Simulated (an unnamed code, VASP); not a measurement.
## HfB: VASP beside the unnamed code

```
Hf B
1.0
     0.00000    2.31000    2.31000
     2.31000    0.00000    2.31000
     2.31000    2.31000    0.00000
Hf B
1 1
Direct
  0.50000 0.50000 0.51000
  0.00000 0.00000 0.00000
```

Alike in both runs: task single point; functional PBE; k mesh 6 × 6 × 6; occupations fermi-dirac, width 0.1 eV; no spin polarisation.

|  | VASP | unnamed code |
| --- | --- | --- |
| version | VASP 6.6.1 | unnamed code |
| potentials or method | VASP PAW PBE potentials, release 64 (Hf_pv, B) | plane waves, PAW |
| plane-wave cutoff (eV) | 520 | 420 |
| valence electrons in the cell | 13 | 29 |

```csv
,VASP,unnamed code,unnamed code less VASP
gap on the k mesh at the Fermi level (eV),none,none,-
rms of the force components (eV/Å),0.227,0.228,+0.0004
```

Atom by atom the forces differ by 0.000 eV/Å (rms over components). A gap of «none» marks a metal or a gap that the smearing closes. With one functional, cell and mesh, what is left measures potentials, basis and numerics. The two sets of potentials don't hold the same shells in valence.

Caveats: the k mesh is coarse (spacing up to 0.39 Å⁻¹), so the values aren't converged. The runs have no spin-orbit coupling, so splittings on Hf are missing.
